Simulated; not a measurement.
## Zr2Cu under changes of volume

One of the cells (19.337 Å³/atom); the others are scaled copies at fixed shape and fractional positions:

```
Zr Cu
1.0
    -1.61084    1.61084    5.58908
     1.61084   -1.61084    5.58908
     1.61084    1.61084   -5.58908
Zr Cu
2 1
Direct
  0.65373 0.65373 0.00000
  0.34627 0.34627 0.00000
  0.00000 0.00000 0.00000
```

The cell comes from a database or a generator and needn't be the stable form of this composition.

| Item | Value |
| --- | --- |
| Program | unnamed code |
| Functional | PBE |
| Potentials or basis | built-in PAW |
| Cutoff | 420 eV (not typed: the program's choice for these potentials) |
| k mesh | 12 × 12 × 12 |
| Occupations | fermi-dirac, width 0.05 eV |
| Spin | no spin polarisation |

```tsv
volume (Å³/atom)	energy over the lowest point (meV/atom)	pressure (GPa)	largest force (eV/Å)
18.176	?	?	?
18.563	15.52	5.8	0.021
18.950	4.76	3.2	0.042
19.337	0.00	0.8	0.063
19.723	0.68	-1.3	0.084
20.110	6.31	-3.3	0.105
20.497	16.41	-5.0	0.126
```

Problem. What does the run at 18.176 Å³/atom give?

Solution. Energy over the lowest point 32.90 meV/atom; pressure 8.7 GPa; largest force 0.001 eV/Å.

Worked out: A Birch-Murnaghan fit of order 3 (a polynomial in V^(-2/3)) to the other rows has its minimum at 19.48 Å³/atom with B0 = V·E''(V) = 109 GPa and B' = 3.9 at fixed shape and positions, which overstates the stiffness. It gives 32.91 meV/atom at 18.176 Å³/atom, against the run's 32.90, and -dE/dV = 8.7 GPa, against 8.7.

Energies are extrapolated to zero smearing.

Run times: 7 timed runs behind this (PBE single point; inputs of 3 atoms) took 5.8 to 9 s of wall time each (median 6.1 s), on 2 threads of Arm Neoverse V1. Launch command: `dft run input.yaml --threads 2 --pin off --max-ram 5120MiB --backend cpu --events-out ev --progress --plain --runs-dir out`. The hosts were shared, and the program was a development build.
